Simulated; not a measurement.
Run this with the DFT code, driven from Python and show what comes out.

`lattice_bi2o3.py`
```python
"""How the lattice of Bi2O3 depends on the functional."""

import dft as az
import numpy as np

def edges_and_angles(cell):
    cell = np.asarray(cell)
    a, b, c = np.linalg.norm(cell, axis=1)
    cosines = cell[1] @ cell[2] / (b * c), cell[0] @ cell[2] / (a * c), cell[0] @ cell[1] / (a * b)
    return (a, b, c, *np.degrees(np.arccos(cosines)))

vectors = np.array([
    [3.853523, 0.0, 0.0],
    [-1.926762, 3.337249, 0.0],
    [0.0, 0.0, 5.92726],
])
xtal = (
    az.Lattice.of(vectors)
    .atom("Bi", (2 / 3, 1 / 3, 0.756482))
    .atom("Bi", (1 / 3, 2 / 3, 0.243518))
    .atom("O", (2 / 3, 1 / 3, 0.368481))
    .atom("O", (1 / 3, 2 / 3, 0.631519))
    .atom("O", (0.0, 0.0, 0.0))
)

job = (
    xtal.calculation()
    .occupations("fixed")
    .kpoints(6, 6, 4)
    .basis(420)
    .relax(cell=True)
)

levels = [("blyp", "d3bj"), ("pbesol", "d3bj"), ("pbesol", "none")]
print("level            a       b       c    alpha   beta  gamma  V/atom  steps")
for name, dispersion in levels:
    seen = []
    run = job.functional(name, dispersion=dispersion).session().plan()
    result = run.execute(on_event=lambda e: seen.append(e) if e["event"] == "relax_step" else None)
    cell = result.lattice.cell_ang
    label = name if dispersion == "none" else f"{name}+{dispersion}"
    print("{:13s} {:7.4f} {:7.4f} {:7.4f} {:6.2f} {:6.2f} {:6.2f}".format(label, *edges_and_angles(cell)), f"{abs(np.linalg.det(cell)) / len(result.lattice.sites):7.3f} {len(seen):5d}")
```

Running `python lattice_bi2o3.py` prints:
```text
level            a       b       c    alpha   beta  gamma  V/atom  steps
blyp+d3bj      3.8672  3.8672  6.0291  90.00  90.00 120.00  15.618     9
pbesol+d3bj    3.8284  3.8284  5.8307  90.00  90.00 120.00  14.802     9
pbesol         3.8479  3.8479  5.9091  90.00  90.00 120.00  15.154     7
```

From smallest to largest: PBEsol+D3BJ (14.80 Å³ an atom, -2.9 % against the start), PBEsol (15.15 Å³ an atom, -0.6 % against the start) and BLYP+D3BJ (15.62 Å³ an atom, +2.4 % against the start). The spread is 5.5 % in volume.

What to keep in mind:
- Spin-orbit coupling, which matters for elements this heavy, is left out.
- The structure comes from a database of computed cells and needn't be a stable or known phase.
- Finished in 66 s on 1 thread of Arm Neoverse V1, with other jobs on the host, peak memory 0.45 GiB.
